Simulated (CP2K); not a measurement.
## Ru in CP2K: the effect of functional

Ru:

```xyz
2
Lattice="2.7058 0.0000 0.0000 -1.3529 2.3433 0.0000 0.0000 0.0000 4.2819" Properties=species:S:1:pos:R:3 pbc="T T T"
Ru    1.3529    0.7811    3.2114
Ru    0.0000    1.5622    1.0705
```

Alike in all runs:

| Property | Result |
| --- | --- |
| Program | CP2K 2026.2 |
| Task | band structure |
| Potentials or basis | POTENTIAL_UZH Ru GTH-PBE-q16; TZVP-MOLOPT-PBE-GTH basis |
| Density cutoff | 9184 eV |
| k mesh | 11 × 11 × 6 |
| Occupations | fermi-dirac, width 0.05 eV |
| Spin | no spin polarisation |

```tsv
functional	pressure (GPa)
PBE	?
LDA	-7.9
PBEsol	-2.8
vdW-DF2	30.9
AM05	-4.8
OLYP	0.5
SCAN	-3.6
```

What does the run with functional PBE give?

Pressure 7.4 GPa.

Caveats: the basis of atomic orbitals isn't converged, which shifts pressures, moduli and gaps; the potentials were made for another functional, which shifts forces and pressure (some runs); the pressure on the cell as given is tens of GPa (some runs).

Cost: 7 timed runs behind this (inputs of 2 atoms) took 84 s to 3.9 min of wall time each (median 85 s), on one thread of Arm Neoverse V2. Of these: LDA band structure, 84 s; SCAN band structure, 3.9 min. The times give a sense of scale, and aren't a controlled comparison. The hosts were shared, so the times are rough.
